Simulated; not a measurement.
LiRh3: what symmetry allows forces and stress to be

```xyz
4
Lattice="-1.8590 1.7563 3.5606 1.8590 -2.0634 3.7117 1.8590 2.0634 -3.7117" Properties=species:S:1:pos:R:3 pbc="T T T"
Li    0.0466    0.0000    0.0000
Rh    0.0243    1.8241    1.7685
Rh    1.8833   -0.0678    1.7921
Rh   -0.0952   -0.1536    3.6362
```

Theory: DFT PBE, scalar-relativistic, plane waves, PAW.

Cutoff 420 eV; k points 14×14×14 on the computed 4-atom cell (Γ-centred); Gaussian smearing, width 0.10 eV; no spin polarisation.

This distorted cell has space group C2, with 2 operations.

Problem. Without a calculation: in which directions can each atom feel a force?

Solution. A force must be left unchanged by every operation that keeps its atom in place, so it lies in the space that those operations leave fixed. Atoms that the group maps onto each other feel forces of one size.
| atom | site symmetry | operations at the site | equivalent to atom | allowed force (Cartesian) |
| --- | --- | --- | --- | --- |
| Li1 | 2 | 2 | 1 | along (1.00, 0.00, 0.00) |
| Rh2 | 1 | 1 | 2 | any direction |
| Rh3 | 1 | 1 | 2 | any direction |
| Rh4 | 2 | 2 | 4 | along (1.00, 0.00, 0.00) |

That leaves 5 independent force components of 12, tied by 1 condition that the forces sum to zero, so 4 remain. A relaxation in this cell that keeps the symmetry moves the atoms in these directions alone.

Problem. And the stress tensor?

Solution. It must be invariant under the point group, which leaves 4 independent components: xz, xy vanish.

Problem. Do the computed values obey this?

Solution. Yes. Forces (eV/Å):
```
Li1 -0.445  0.000  0.000
Rh2 -0.361 -0.301 -0.201
Rh3 -0.361  0.301  0.201
Rh4  1.168  0.000  0.000
```

Stress (GPa, compression positive, xx yy zz yz xz xy): 7.90 7.45 15.22 10.81 0.00 0.00. The program imposes the same operations on density, forces and stress, so this confirms the analysis and is no independent test of the calculation.

The PBE single point behind this (4 atoms in its input) took 98 s of wall time on one thread (processor not recorded). Command: `dft run input.yaml --threads 1 --pin off --max-ram 1331MiB --backend cpu --events-out ev --progress --plain --runs-dir out`. The program was a development build.
